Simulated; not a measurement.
## Sn$_{2}$Ir: course of a relaxation

Method: DFT PBEsol, scalar-relativistic, plane waves, PAW. (420 eV cutoff, 12×12×12 k-mesh, Gaussian smearing of 0.10 eV, no spin polarisation)

What was changed: relaxed at 12 GPa.

Spin–orbit coupling is left out, which can shift energies with elements as heavy as these.

Other phases may be more stable at this pressure.

Command:

```bash
dft run input.yaml --threads 1 --pin off --max-ram 2560MiB --backend cpu --events-out ev --progress --plain --runs-dir out
```

Input:

```yaml
crystal:
  lattice:
    - [0.0, 3.0884673472, 3.0884673472]
    - [3.0884673472, 0.0, 3.0884673472]
    - [3.0884673472, 3.0884673472, 0.0]
  atoms:
    - { symbol: Sn, position: [0.25, 0.25, 0.25] }
    - { symbol: Sn, position: [0.75, 0.75, 0.75] }
    - { symbol: Ir, position: [0.0, 0.0, 0.0] }
basis:
  ecutwfc: 420
kpoints:
  mp_grid: { grid: [12, 12, 12] }
hamiltonian:
  xc: pbesol
scf:
  occupations: { method: gaussian, width: 0.1 }
output:
  forces: true
  stress: true
  eigenvalues: true
relax:
  adjacent_minimum: "off"
  f_tol: 0.008
  max_steps: 50
  cell: { stress_tol: 0.08, p_target: 12.0 }
```

F is the free energy. Steps run on the plane waves of an earlier cell, but the last one, and at times one on the way, on a freshly chosen basis, so a repeated geometry can differ a little in energy. The relaxation lowers the enthalpy F + PV at the target pressure, so F itself can rise.

Steps:

```csv
step,F − F(1) (eV),largest force component (eV/Å),V (Å³/atom),P (GPa)
1,0.0000,0.000,19.640,12.80
2,-0.0556,0.000,19.899,10.34
3,-0.0192,0.000,19.723,11.99
4,-0.0194,0.000,19.723,11.98
```

Relaxed structure:

```xyz
3
Lattice="0.0000 3.0928 3.0928 3.0928 0.0000 3.0928 3.0928 3.0928 0.0000" Properties=species:S:1:pos:R:3 pbc="T T T"
Sn    1.5464    1.5464    1.5464
Sn    4.6393    4.6393    4.6393
Ir    0.0000    0.0000    0.0000
```

The structure is cubic, space group Fm-3m (No. 225). The conventional cell has a = 6.186 Å, b = 6.186 Å, c = 6.186 Å, α = 90.00°, β = 90.00°, γ = 90.00°. Sn (site symmetry -43m) has 4 Ir at 2.68 Å as nearest neighbours. Ir (site symmetry m-3m) is surrounded by 8 Sn at 2.68 Å.

The run converged. Time: 19 s on 1 thread of Arm Neoverse V2, with other jobs on the host, peak memory 0.4 GiB.